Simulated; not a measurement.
**SrGaGeH: a fit and a missing row**

SrGaGeH, P3m1, a = 4.254 Å, c = 5.014 Å. The structure is a COD entry; whether it is the stable form wasn't checked. The program: PBE, PAW, 420 eV, Γ-centred 9×9×8 mesh on 4 atoms, Gaussian smearing 0.02 eV; no spin polarisation. Shape and atoms are relaxed at each volume; pressure is positive in compression.

```
V (Å³/atom) P (GPa)
     17.285     7.11
     17.874     4.93
     18.463     3.04
     19.053     1.41
     19.642     0.01
     20.231        ?
     20.820    -2.26
     21.606    -3.42
```

Task: Take V0 = 19.642 Å³/atom, count pressures from its P0 = 0.01 GPa, fit the third-order Birch–Murnaghan form to the other rows, and predict the missing pressure.

Result: With the Eulerian strain f = ½[(V0/V)^(2/3) − 1] and y = (P − P0)/[3f(1 + 2f)^(5/2)], the form is the line y = B0 + 1.5 B0 (B0′ − 4) f. Rows (f, y): 0.04448, 43.0; 0.03245, 43.2; 0.02107, 43.2; 0.01025, 43.3; -0.01904, 43.8; -0.03078, 43.5. Means f = 0.009738, y = 43.333; Σ(Δf)² = 0.004321, ΣΔfΔy = -0.03632; the slope is their ratio. y = 43.42 − 8.405 f GPa, so B0 = 43.4 GPa and B0′ = 4 + 2 × (-8.405)/(3 × 43.42) = 3.87. At V = 20.231, f = -0.00975, y = 43.50 and P = -1.20 GPa. The run gave -1.21 GPa, so the fit is 0.01 GPa too high, within twice the rms miss on the fitted rows (0.007 GPa).

Cost: 8 runs of about 9.3 core-minutes in all, on Intel Xeon Platinum 8488C (Sapphire Rapids) (shared hosts).